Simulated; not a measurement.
## ZrAsRu (P-62m)

Level of theory: DFT PBE, scalar-relativistic, plane waves, PAW.

Plane waves to 420 eV, a k mesh through Γ of 6×6×10 on the computed 9-atom cell and Gaussian smearing (0.10 eV); no spin polarisation.

The structure is relaxed at this level of theory with its symmetry kept. Whether it is the stable form of this composition wasn't checked.

```
Zr As Ru
1.0
     6.62435    0.00000    0.00000
    -3.31218    5.73686    0.00000
     0.00000    0.00000    3.93376
Zr As Ru
3 3 3
Direct
  0.41767 0.41767 0.50000
  0.58233 0.00000 0.50000
  0.00000 0.58233 0.50000
  0.00000 0.00000 0.50000
  0.66667 0.33333 0.00000
  0.33333 0.66667 0.00000
  0.00000 0.24375 0.00000
  0.24375 0.00000 0.00000
  0.75625 0.75625 0.00000
```

- Space group: P-62m (No. 189)
- Volume per atom: 16.61 Å³
- Formation energy from the elements' standard states (uncorrected): -0.855 eV/atom
- Kohn–Sham band gap: none (metal)
- Density of states at the Fermi level: 10.11 states/eV per cell
- Löwdin character within 0.5 eV of the Fermi level: Ru 4d 47 %, Zr 4d 39 %, As 4p 7 %
- Bader charges (e): Zr (3 in the cell) 1.49, As (1 in the cell) -0.54, As (2 in the cell) -1.13, Ru (3 in the cell) -0.56

Cost: 1 run of about 5.5 core-minutes, on Arm Neoverse V2 (shared hosts).